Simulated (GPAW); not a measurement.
Crystal: NaCl.

```
CELL_PARAMETERS angstrom
3.50219 0.00000 0.00000
0.00000 3.50219 0.00000
0.00000 0.00000 3.50219
ATOMIC_POSITIONS crystal
Cl 0.50000 0.50000 0.50000
Na 0.00000 0.00000 0.00000
```

Measurements of this composition are mostly on another form, of space group No. 225.

- Program: GPAW 26.7.0
- Task: relaxation of cell and atoms
- Functional: PBEsol
- Potentials or basis: PAW data sets generated in the run's folder for this functional
- Cutoff: 800 eV
- Basis: pw
- k mesh: 8 × 8 × 8
- Occupations: fermi-dirac, width 0.05 eV
- Spin: no spin polarisation

At the start: pressure -1.2 GPa; volume 21.48 Å³/atom.

Question: How do energy, volume and symmetry change on relaxing?

Answer: Over 7 steps the energy falls by 3.8 meV/atom and the volume is 20.57 Å³/atom (-4.2 %); space group Pm-3m (No. 221, to 0.05 Å).

The path:
| step | energy change (eV) | largest force (eV/Å) | pressure (GPa) | volume (Å³) |
| --- | --- | --- | --- | --- |
| 1 | 0.0000 | 0.0000 | -1.22 | 42.96 |
| 2 | -0.0008 | 0.0000 | -1.16 | 42.85 |
| 3 | -0.0021 | 0.0000 | -1.05 | 42.65 |
| 4 | -0.0039 | 0.0000 | -0.89 | 42.35 |
| 5 | -0.0056 | 0.0000 | -0.67 | 41.99 |
| 6 | -0.0069 | 0.0000 | -0.41 | 41.57 |
| 7 | -0.0076 | 0.0000 | -0.12 | 41.13 |

Final structure:
```xyz
2
Lattice="3.4519 0.0000 0.0000 0.0000 3.4519 0.0000 0.0000 0.0000 3.4519" Properties=species:S:1:pos:R:3 pbc="T T T"
Cl    1.7259    1.7259    1.7259
Na    0.0000    0.0000    0.0000
```

Caveat: the real-space grid changes only in steps as the cell moves.

Timing: the PBEsol cell relaxation behind this (2 atoms in its input) took 1.7 min of wall time on one thread of Arm Neoverse V1. The host was shared, so the time is rough.
